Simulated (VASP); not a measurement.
# Ni3Ge (Pm-3m) in VASP: a series of runs

Runs on Ni3Ge. Level: LDA+U. Tasks: band structure, single point.

Program: VASP 6.6.1. These are calculated values, not measurements. Logs are shortened: lines on timing, memory, paths and dates and some standing lists are left out, and cuts for length are marked.

## Step 1: The crystal as given

The structure is cubic, space group Pm-3m (No. 221). The conventional cell has a = 3.530 Å, b = 3.530 Å, c = 3.530 Å, α = 90.00°, β = 90.00°, γ = 90.00°. Ge (site symmetry m-3m) is surrounded by 12 Ni at 2.50 Å. Ni (site symmetry 4/mmm) has 4 Ge at 2.50 Å and 8 Ni at 2.50 Å as nearest neighbours.

The cell comes from a database or a generator and needn't be the stable form of this composition.

## Step 2: Band structure, LDA+U, collinear spin, ferromagnetic start

File POSCAR:

```
Ni3Ge
1.0
    3.5303341067      0.0000000000      0.0000000000
    0.0000000000      3.5303341067      0.0000000000
    0.0000000000      0.0000000000      3.5303341067
Ge Ni
1 3
Direct
    0.0000000000      0.0000000000      0.0000000000
    0.5000000000      0.5000000000      0.0000000000
    0.0000000000      0.5000000000      0.5000000000
    0.5000000000      0.0000000000      0.5000000000
```

File INCAR.step1:

```
ALGO = Fast
EDIFF = 1E-6
ENCUT = 520
GGA = CA
ISIF = 2
ISMEAR = 1
ISPIN = 2
LASPH = T
LCHARG = T
LDAU = T
LDAUJ = 0 0.5
LDAUL = -1 2
LDAUPRINT = 1
LDAUTYPE = 2
LDAUU = 0 4
LMAXMIX = 4
LORBIT = 11
LREAL = Auto
LWAVE = F
MAGMOM = 0 1 1 1
NBANDS = 34
NELM = 150
PREC = Accurate
SIGMA = 0.1
```

File KPOINTS.step1:

```
k-points
0
Gamma
  8 8 8
```

File INCAR.step2:

```
ALGO = Fast
EDIFF = 1E-6
ENCUT = 520
GGA = CA
ICHARG = 11
ISIF = 2
ISMEAR = 0
ISPIN = 2
LASPH = T
LCHARG = F
LDAU = T
LDAUJ = 0 0.5
LDAUL = -1 2
LDAUPRINT = 1
LDAUTYPE = 2
LDAUU = 0 4
LMAXMIX = 4
LORBIT = 11
LREAL = Auto
LWAVE = F
MAGMOM = 0 1 1 1
NBANDS = 34
NELM = 150
PREC = Accurate
SIGMA = 0.05
```

File KPOINTS.step2:

```
path GXMGRX,MR
15
line-mode
reciprocal
 0.0000000000  0.0000000000  0.0000000000  G
 0.0000000000  0.5000000000  0.0000000000  X

 0.0000000000  0.5000000000  0.0000000000  X
 0.5000000000  0.5000000000  0.0000000000  M

 0.5000000000  0.5000000000  0.0000000000  M
 0.0000000000  0.0000000000  0.0000000000  G

 0.0000000000  0.0000000000  0.0000000000  G
 0.5000000000  0.5000000000  0.5000000000  R

 0.5000000000  0.5000000000  0.5000000000  R
 0.0000000000  0.5000000000  0.0000000000  X

 0.5000000000  0.5000000000  0.0000000000  M
 0.5000000000  0.5000000000  0.5000000000  R
```

Potentials or basis: VASP PAW LDA potentials, release 64 (Ge_d, Ni).

The run is started by

```
$ cat potpaw_LDA.64/Ge_d/POTCAR potpaw_LDA.64/Ni/POTCAR > POTCAR
$ cp INCAR.step1 INCAR
$ cp KPOINTS.step1 KPOINTS
$ mpirun -np 1 vasp_std > vasp.out
$ cp INCAR.step2 INCAR
$ cp KPOINTS.step2 KPOINTS
$ mpirun -np 1 vasp_std > vasp.out
```

OUTCAR:

```text
EDIFF = 1E-6
   ENCUT = 520
   GGA = CA
   ICHARG = 11
   ISIF = 2
   ISMEAR = 0
   ISPIN = 2
   LASPH = T
   LORBIT = 11
   LREAL = Auto
   NELM = 150
   PREC = Accurate

 ion  position               nearest neighbor table
   1  0.000  0.000  0.000-   2 2.50   3 2.50   4 2.50   3 2.50   4 2.50   2 2.50   3 2.50   3 2.50
                             2 2.50   4 2.50   4 2.50   2 2.50
   2  0.500  0.500  0.000-   1 2.50   3 2.50   4 2.50   3 2.50   4 2.50   1 2.50   4 2.50   4 2.50
                             1 2.50   3 2.50   3 2.50   1 2.50
   3  0.000  0.500  0.500-   1 2.50   2 2.50   4 2.50   1 2.50   2 2.50   1 2.50   4 2.50   1 2.50
                             2 2.50   4 2.50   2 2.50   4 2.50
   4  0.500  0.000  0.500-   1 2.50   2 2.50   3 2.50   1 2.50   2 2.50   2 2.50   3 2.50   2 2.50
                             1 2.50   3 2.50   1 2.50   3 2.50

  LATTYP: Found a simple cubic cell.
 ALAT       =     3.5303341067

  Lattice vectors:

 A1 = (   3.5303341067,   0.0000000000,   0.0000000000)
 A2 = (   0.0000000000,   3.5303341067,   0.0000000000)
 A3 = (   0.0000000000,   0.0000000000,   3.5303341067)

Analysis of symmetry for initial positions (statically):
=====================================================================
 Subroutine PRICEL returns:
 Original cell was already a primitive cell.

 Routine SETGRP: Setting up the symmetry group for a
 simple cubic supercell.

 Subroutine GETGRP returns: Found 48 space group operations
 (whereof 48 operations were pure point group operations)
 out of a pool of 48 trial point group operations.

The static configuration has the point symmetry O_h .

Analysis of symmetry for dynamics (positions and initial velocities):
=====================================================================
 Subroutine PRICEL returns:
 Original cell was already a primitive cell.

 Routine SETGRP: Setting up the symmetry group for a
 simple cubic supercell.

 Subroutine GETGRP returns: Found 48 space group operations
 (whereof 48 operations were pure point group operations)
 out of a pool of 48 trial point group operations.

The dynamic configuration has the point symmetry O_h .

Analysis of structural, dynamic, and magnetic symmetry:
=====================================================================
 Subroutine PRICEL returns:
 Original cell was already a primitive cell.

 Routine SETGRP: Setting up the symmetry group for a
 simple cubic supercell.

 Subroutine GETGRP returns: Found 48 space group operations
 (whereof 48 operations were pure point group operations)
 out of a pool of 48 trial point group operations.

The overall configuration has the point symmetry O_h .

 Subroutine INISYM returns: Found 48 space group operations
 (whereof 48 operations are pure point group operations),
 and found     1 'primitive' translations

----------------------------------------------------------------------------------------

                                     Primitive cell

  volume of cell :      43.9995

  direct lattice vectors                    reciprocal lattice vectors
     3.530334107  0.000000000  0.000000000     0.283259309  0.000000000  0.000000000
     0.000000000  3.530334107  0.000000000     0.000000000  0.283259309  0.000000000
     0.000000000  0.000000000  3.530334107     0.000000000  0.000000000  0.283259309

  length of vectors
     3.530334107  3.530334107  3.530334107     0.283259309  0.283259309  0.283259309
[... 69 lines left out ...]
   ISPIN  =      2    spin polarized calculation?
   LNONCOLLINEAR =      F non collinear calculations
   LSORBIT =      F    spin-orbit coupling
   LASPH  =      T    aspherical Exc in radial PAW
   ENCUT  =  520.0 eV  38.22 Ry    6.18 a.u.   6.56  6.56  6.56*2*pi/ulx,y,z
   NELM   =    150;   NELMIN=  2; NELMDL=  0     # of ELM steps
   EDIFF  = 0.1E-05   stopping-criterion for ELM
   LREAL  =      T    real-space projection
   EDIFFG = 0.1E-04   stopping-criterion for IOM
   NSW    =      0    number of steps for IOM
   IBRION =     -1    ionic relax: 0-MD 1-quasi-New 2-CG
   NFREE  =      0    steps in history (QN), initial steepest desc. (CG)
   ISIF   =      2    stress and relaxation
   ISYM   =      2    0-nonsym 1-usesym 2-fastsym
   POTIM  = 0.5000    time-step for ionic-motion
   TEBEG  =    0.0;   TEEND  =   0.0 temperature during run
   PSTRESS=    0.0 pullay stress
   NELECT =      44.0000    total number of electrons
   NUPDOWN=      -1.0000    fix difference up-down
   EMIN   =  10.00;   EMAX   =-10.00  energy-range for DOS
   EFERMI =   0.00;   METHOD = LEGACY
   ISMEAR =     0;   SIGMA  =   0.05  broadening in eV -4-tet -1-fermi 0-gaus
   EFERMI_NEDOS =   21; number of points for ismear=-14 and -15
   IALGO  =     68    algorithm
   IMIX   =      4    mixing-type and parameters
     AMIX     =   0.40;   BMIX     =  1.00
     AMIX_MAG =   1.60;   BMIX_MAG =  1.00
  volume/ion in A,a.u.               =      11.00        74.23
  Fermi-wavevector in a.u.,A,eV,Ry     =   1.637105  3.093680 36.465156  2.680113
  Thomas-Fermi vector in A             =   2.728300
   LORBIT       =     11    0 simple, 1 ext, 2 COOP (PROOUT), +10 PAW based schemes
 LDA+U is selected, type is set to LDAUTYPE =  2
   angular momentum for each species LDAUL =    -1    2
   U (eV)           for each species LDAUU =   0.0  4.0
   J (eV)           for each species LDAUJ =   0.0  0.5
   GGA     = CA    functional components
   LHFCALC =     F    Hartree Fock is set to
   AEXX    =    0.0000 exact exchange contribution
   IVDW    =     0    specifies the selected vdW correction
   LEPSILON=     F    determine dielectric tensor
   LRPA    =     F    only Hartree local field effects (RPA)
 spin polarized calculation
 RMM-DIIS sequential band-by-band and
 Gauss-broadening in eV      SIGMA  =   0.05
  energy-cutoff  :      520.00
  volume of cell :       44.00
 maximum number of plane-waves:      1213
 NGX is ok and might be reduce to    28

atom =   2  type =  2  l = 2

 onsite density matrix

spin component  1
[... 83 lines left out ...]
  o =  0.8411  v =  1.0000  0.0000  0.0000  0.0000  0.0000  0.0000  0.0000  0.0000  0.0000  0.0000      0.0000  0.0000  0.0000  0.0000  0.0000  0.0000  0.0000  0.0000  0.0000  0.0000
  o =  0.8411  v =  0.0000  1.0000 -0.0000 -0.0000  0.0000  0.0000  0.0000  0.0000  0.0000  0.0000      0.0000  0.0000  0.0000  0.0000  0.0000  0.0000  0.0000  0.0000  0.0000  0.0000
  o =  0.8412  v =  0.0000  0.0000  0.0000  0.0000  0.0000  1.0000  0.0000  0.0000  0.0000  0.0000      0.0000  0.0000  0.0000  0.0000  0.0000  0.0000  0.0000  0.0000  0.0000  0.0000
  o =  0.8412  v =  0.0000  0.0000  0.0000  0.0000  0.0000  0.0000  1.0000 -0.0000  0.0000  0.0000      0.0000  0.0000  0.0000  0.0000  0.0000  0.0000  0.0000  0.0000  0.0000  0.0000
  o =  0.8633  v =  0.0000  0.0000  0.0000  0.0000  0.0000  0.0000  0.0000  0.0000 -1.0000 -0.0000      0.0000  0.0000  0.0000  0.0000  0.0000  0.0000  0.0000  0.0000  0.0000  0.0000
  o =  0.8633  v =  0.0000 -0.0000 -0.0000 -1.0000  0.0000  0.0000  0.0000  0.0000  0.0000  0.0000      0.0000  0.0000  0.0000  0.0000  0.0000  0.0000  0.0000  0.0000  0.0000  0.0000
  o =  0.8776  v =  0.0000  0.0000  0.8660 -0.0000 -0.5000  0.0000  0.0000  0.0000  0.0000  0.0000      0.0000  0.0000  0.0000  0.0000  0.0000  0.0000  0.0000  0.0000  0.0000  0.0000
  o =  0.8776  v =  0.0000  0.0000  0.0000  0.0000  0.0000  0.0000  0.0000  0.8660  0.0000 -0.5000      0.0000  0.0000  0.0000  0.0000  0.0000  0.0000  0.0000  0.0000  0.0000  0.0000
  o =  0.9056  v =  0.0000  0.0000  0.0000  0.0000  0.0000  0.0000  0.0000  0.5000 -0.0000  0.8660      0.0000  0.0000  0.0000  0.0000  0.0000  0.0000  0.0000  0.0000  0.0000  0.0000
  o =  0.9056  v =  0.0000  0.0000  0.5000 -0.0000  0.8660  0.0000  0.0000  0.0000  0.0000  0.0000      0.0000  0.0000  0.0000  0.0000  0.0000  0.0000  0.0000  0.0000  0.0000  0.0000

 number of electron      43.9999972 magnetization      -0.0005901

 Free energy of the ion-electron system (eV)
  ---------------------------------------------------
  ext. energy  EPLUGINS =         0.00000000
  ---------------------------------------------------
  free energy    TOTEN  =       -18.50213406 eV

  energy without entropy =      -18.49199709  energy(sigma->0) =      -18.49706558

 E-fermi :   9.4600     XC(G=0): -13.7819

 val. band max:        9.4588459753   @ k =   0.0357   0.5000   0.0357
 cond. band min:       9.4672177578   @ k =   0.0357   0.0357   0.0357
 fundamental gap:      0.0083717825
 Fermi energy:         9.4600033350

 spin component 1

 k-point     1 :       0.0000    0.0000    0.0000
  band No.  band energies     occupation
      1     -15.1122      1.00000
      2     -15.1122      1.00000
      3     -15.0989      1.00000
      4     -15.0989      1.00000
      5     -15.0989      1.00000
      6      -2.5958      1.00000
[... 1769 lines left out ...]
     33      23.6277      0.00000
     34      25.0093      0.00000

 [... further k-points ...]

------------------------ aborting loop because EDIFF is reached ----------------------------------------

  FORCE on cell =-STRESS in cart. coord.  units (eV):
  Direction    XX          YY          ZZ          XY          YZ          ZX
  --------------------------------------------------------------------------------------
  -------------------------------------------------------------------------------------
  Total      -17.2296636    -17.2296636    -17.2296636     -0.0000000     -0.0000000      0.0000000
  in kB     -627.3934128   -627.3934128   -627.3934128     -0.0000000     -0.0000000      0.0000000
  external PRESSURE =    -627.3934128 kB  Pullay stress =       0.0000000 kB

 VOLUME and BASIS-vectors are now :
 -----------------------------------------------------------------------------
  energy-cutoff  :      520.00
  volume of cell :       44.00
      direct lattice vectors                 reciprocal lattice vectors
     3.530334107  0.000000000  0.000000000     0.283259309  0.000000000  0.000000000
     0.000000000  3.530334107  0.000000000     0.000000000  0.283259309  0.000000000
     0.000000000  0.000000000  3.530334107     0.000000000  0.000000000  0.283259309

 POSITION                                       TOTAL-FORCE (eV/Angst)
 -----------------------------------------------------------------------------------
      0.00000      0.00000      0.00000         0.000000      0.000000      0.000000
      1.76517      1.76517      0.00000         0.000000      0.000000      0.000000
      0.00000      1.76517      1.76517         0.000000      0.000000      0.000000
      1.76517      0.00000      1.76517         0.000000      0.000000      0.000000
 -----------------------------------------------------------------------------------
    total drift:                                0.000000      0.000000      0.000000

  FREE ENERGIE OF THE ION-ELECTRON SYSTEM (eV)
  ---------------------------------------------------
  free  energy   TOTEN  =       -18.5021340596 eV

  energy  without entropy=      -18.4919970919  energy(sigma->0) =      -18.49706558

 total charge

# of ion       s       p       d       tot
------------------------------------------
    1        1.078   1.365  10.152  12.595
    2        0.446   0.538   8.507   9.491
    3        0.446   0.538   8.507   9.491
    4        0.446   0.538   8.507   9.491
--------------------------------------------------
tot          2.416   2.979  35.673  41.068

 magnetization (x)

# of ion       s       p       d       tot
------------------------------------------
    1        0.000   0.000   0.000   0.000
    2        0.000   0.000  -0.001  -0.001
    3        0.000   0.000  -0.001  -0.001
    4        0.000   0.000  -0.001  -0.001
--------------------------------------------------
tot          0.000   0.000  -0.003  -0.003
```

It took 5.2 min on 1 thread of Intel Xeon Platinum 8559C (Emerald Rapids), shared host; peak memory 0.26 GiB.

Results:

| Quantity | Value |
| --- | --- |
| Band gap along the path | none (metal or under the smearing width) |
| Net moment | 0.00 μB per cell |

Levels at the corners of the path, in eV from the Fermi level:
Spin up:
```csv
point,band 19,band 20,band 21,band 22,band 23,band 24,band 25,band 26
Γ,-0.41,-0.41,-0.41,0.03,0.03,0.03,4.18,7.22
X,-1.34,-1.28,-0.74,0.04,3.87,3.87,5.19,6.38
X,-1.34,-1.28,-0.74,0.04,3.87,3.87,5.19,6.38
M,-1.23,-1.12,-0.99,-0.95,0.67,0.67,5.85,6.97
M,-1.23,-1.12,-0.99,-0.95,0.67,0.67,5.85,6.97
Γ,-0.41,-0.41,-0.41,0.03,0.03,0.03,4.18,7.22
Γ,-0.41,-0.41,-0.41,0.03,0.03,0.03,4.18,7.22
R,-1.28,-1.28,-0.25,-0.25,-0.25,0.31,0.68,4.64
R,-1.28,-1.28,-0.25,-0.25,-0.25,0.31,0.68,4.64
X,-1.34,-1.28,-0.74,0.04,3.87,3.87,5.19,6.38
M,-1.23,-1.12,-0.99,-0.95,0.67,0.67,5.85,6.97
R,-1.28,-1.28,-0.25,-0.25,-0.25,0.31,0.68,4.64
```
Spin down:
```csv
point,band 20,band 21,band 22,band 23,band 24,band 25
Γ,-0.41,-0.41,0.03,0.03,0.03,4.18
X,-1.28,-0.74,0.03,3.87,3.87,5.19
X,-1.28,-0.74,0.03,3.87,3.87,5.19
M,-1.12,-0.99,-0.95,0.67,0.67,5.85
M,-1.12,-0.99,-0.95,0.67,0.67,5.85
Γ,-0.41,-0.41,0.03,0.03,0.03,4.18
Γ,-0.41,-0.41,0.03,0.03,0.03,4.18
R,-1.28,-0.25,-0.25,-0.25,0.31,0.68
R,-1.28,-0.25,-0.25,-0.25,0.31,0.68
X,-1.28,-0.74,0.03,3.87,3.87,5.19
M,-1.12,-0.99,-0.95,0.67,0.67,5.85
R,-1.28,-0.25,-0.25,-0.25,0.31,0.68
```

Caveat: the log is that of the step along the path at fixed density, whose energy, stress, charges and moments have no meaning; the U is typed as a test and isn't derived for this compound. The state reached can hang on the start; a lower one may exist.

## Step 3: Single point, LDA+U, collinear spin, ferrimagnetic start (atoms moved at random, drawn with an rms of 0.15 Å)

File INCAR:

```
  ALGO = Fast
  EDIFF = 1E-6
  ENCUT = 500
  GGA = CA
  ISIF = 2
  ISMEAR = 1
  ISPIN = 2
  KSPACING = 0.5
  LASPH = T
  LCHARG = T
  LDAU = T
  LDAUJ = 0 1
  LDAUL = -1 2
  LDAUPRINT = 1
  LDAUTYPE = 1
  LDAUU = 0 7
  LELF = T
  LMAXMIX = 4
  LORBIT = 11
  LREAL = F
  LVHAR = T
  LWAVE = F
  MAGMOM = 0 1 -0.5 1
  NBANDS = 29
  NELM = 120
  PREC = Accurate
  SIGMA = 0.1
```

File POSCAR:

```
Ni3Ge
1.0
    3.5303341067      0.0000000000      0.0000000000
    0.0000000000      3.5303341067      0.0000000000
    0.0000000000      0.0000000000      3.5303341067
Ge Ni
1 3
Cartesian
   -0.0921593719      0.1172459260      0.0703171947
    1.8027403992      1.7291258725      0.0199322664
   -0.1064572250      1.8601824655      1.8369352154
    1.7339483088      0.0240345146      1.7721288722
```

Potentials or basis: VASP PAW LDA potentials, release 54 (Ge, Ni).

The run is started by

```
$ cat potpaw_LDA.54/Ge/POTCAR potpaw_LDA.54/Ni/POTCAR > POTCAR
$ mpirun -np 1 vasp_std > vasp.out
```

Wall time 52 s (1 thread of Intel Xeon 6975P-C (Granite Rapids), shared host); peak memory 0.19 GiB.

The run converged, but some of its settings lie outside the range that counts as converged (typed here: KSPACING = 0.5), so its numbers aren't taken as properties of the crystal.

What came out:

* Free energy: -15.6546 eV
* Pressure: -18.7 GPa
* Largest force: 0.983 eV/Å
* Band gap on the k mesh: none (metal or under the smearing width)
* Net moment: 0.15 μB per cell
* Site moments: Ge -0.01; Ni +0.06, +0.01, +0.10 μB
* Valence electrons inside the program's atomic spheres: Ge 2.43; Ni 9.70, 9.68, 9.67

Caveat: the U is typed as a test and isn't derived for this compound.

## Step 4: The reference run

An earlier run on the cell as given: functional PBE; potentials or basis VASP PAW PBE potentials, release 64 (Ge_d, Ni); cutoff 520 eV; k mesh 8 × 8 × 8; occupations fermi-dirac, width 0.05 eV; collinear spin, ferromagnetic start; starting moments [0.0, 1.0, 1.0, 1.0] μB.

* Pressure: 8.6 GPa
* Band gap on the k mesh: none (metal or under the smearing width)
* Net moment: 0.00 μB per cell
* Valence electrons inside the program's atomic spheres: Ge 12.47; Ni 9.45
